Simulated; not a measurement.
**Field gradients at the nuclei in LaGe₁₂Pt₄**

The cell is a Materials Project structure (computed, not necessarily an observed phase).

```cif
data_LaGe12Pt4
_symmetry_space_group_name_H-M 'Im-3'
_symmetry_Int_Tables_number 204
_cell_length_a 8.6585
_cell_length_b 8.6585
_cell_length_c 8.6585
_cell_angle_alpha 90.000
_cell_angle_beta 90.000
_cell_angle_gamma 90.000
loop_
_atom_site_label
_atom_site_type_symbol
_atom_site_symmetry_multiplicity
_atom_site_Wyckoff_symbol
_atom_site_fract_x
_atom_site_fract_y
_atom_site_fract_z
La La 2 a 0.0000 0.0000 0.0000
Ge Ge 24 g 0.3491 0.5000 0.8554
Pt Pt 8 c 0.2500 0.2500 0.7500
```

One atom of each set is listed; the run and its k-mesh use a cell of 17 atoms with edges of 7.50, 7.50, 7.50 Å.

Level of theory: DFT, r2SCAN, plane waves and PAW, scalar-relativistic, 500 eV cutoff, Γ-centred 6×6×6 k-points, Fermi–Dirac smearing 0.05 eV.

V_zz is the principal component of the electric field gradient with the largest magnitude, η = (V_xx − V_yy)/V_zz and C_Q = eQV_zz/h.

¹³⁹La: I = 7/2, Q = 206.0 mb; Ge-73: I = 9/2, Q = -196.0 mb. Q values from Pyykkö, Mol. Phys. 116, 1328 (2018).

```json
{"site": "La", "atoms": "1", "first shell": "12 Ge at 3.34 Å, 8 Pt at 3.75 Å", "V_xx, V_yy, V_zz (10²¹ V/m²)": "0.00, 0.00, 0.00", "η": "–", "C_Q (MHz)": "0"}
{"site": "Ge", "atoms": "12", "first shell": "2 Pt at 2.50 Å, 2 Ge at 2.50–2.61 Å; also 4 Ge at 3.27 Å, 1 La at 3.34 Å", "V_xx, V_yy, V_zz (10²¹ V/m²)": "-2.71, -3.38, 6.08", "η": "0.11", "C_Q (MHz)": "-28.8"}
{"site": "Pt", "atoms": "4", "first shell": "6 Ge at 2.50 Å", "V_xx, V_yy, V_zz (10²¹ V/m²)": "-3.27, -3.27, 6.54", "η": "0.00", "C_Q (MHz)": "–"}
```

An axis of threefold or higher order runs through Pt, so V_zz lies along it and η is zero. La sits on a cubic site, where every gradient vanishes.

Pt has no stable isotope with a ground-state quadrupole moment in the table, so no C_Q is given.

With no gap above 0.1 eV, as in a metal, the gradients can converge slowly in k. Spin–orbit coupling is left out, which by the program's warning shifts gradients at and beside heavy atoms such as Pt by some per cent, and by up to a factor of two. With these PAW files V_zz is typically within 2 to 3 % of all-electron values, but misses above 10 % occur on Pt.

Time and hardware: the run behind this (17 atoms in its input) took 3.4 min of wall time on one thread of Arm Neoverse V1, with a peak memory of 1.9 GiB. The command was `dft run input.yaml --threads 1 --pin off --max-ram 2560MiB --backend cpu --events-out ev --progress --plain --runs-dir out`. The host was shared, so the time is rough. The program was a development build.
